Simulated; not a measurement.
NbC (Niobocarbide):

```xyz
2
Lattice="0.0000 2.2346 2.2346 2.2346 0.0000 2.2346 2.2346 2.2346 0.0000" Properties=species:S:1:pos:R:3 pbc="T T T"
Nb    0.0000    0.0000    0.0000
C     2.2346    2.2346    2.2346
```

* Program: an electronic-structure code
* Task: relaxation of cell and atoms
* Functional: B3LYP
* Potentials or basis: built-in PAW
* Cutoff: 420 eV (not typed: the program's choice for these potentials)
* k mesh: 5 × 5 × 5
* Occupations: fermi-dirac, width 0.05 eV
* Spin: no spin polarisation

At the start: volume 11.16 Å³/atom.

Problem. How do energy, volume and symmetry change on relaxing?

Solution. It ends after 5 steps and the volume is 11.38 Å³/atom (+2.0 %); space group Fm-3m (No. 225, to 0.05 Å).

Step by step:
| step | energy change (eV) | largest force (eV/Å) | volume (Å³) |
| --- | --- | --- | --- |
| 1 | 0.0000 | 0.0000 | 22.32 |
| 2 | -0.0049 | 0.0000 | 22.99 |
| 3 | -0.0076 | 0.0000 | 22.76 |
| 4 | -0.0076 | 0.0000 | 22.75 |
| 5 | -0.0085 | 0.0000 | 22.75 |

Final structure:
```
Nb C
1.0
     0.00000    2.24900    2.24900
     2.24900    0.00000    2.24900
     2.24900    2.24900    0.00000
Nb C
1 1
Direct
  0.00000 0.00000 0.00000
  0.50000 0.50000 0.50000
```

Caveat: the k mesh is coarse (spacing up to 0.49 Å⁻¹), so the values aren't converged, least of all with exact exchange; the plane-wave basis is chosen anew once the cell has moved, so the energies of steps on either side of that aren't comparable; the PAW data sets come from PBE, with cores solved anew for the run's functional, which leaves a small shift of forces and pressure.

Run time: the B3LYP cell relaxation behind this (2 atoms in its input) took 25 s on 2 threads of Intel Xeon Platinum 8375C (Ice Lake), with a peak memory of 0.69 GiB. Command: `dft run input.yaml --threads 2 --pin off --max-ram 5632MiB --backend cpu --events-out ev --progress --plain --runs-dir out`. The host was shared, so the time is rough. The program was a development build.
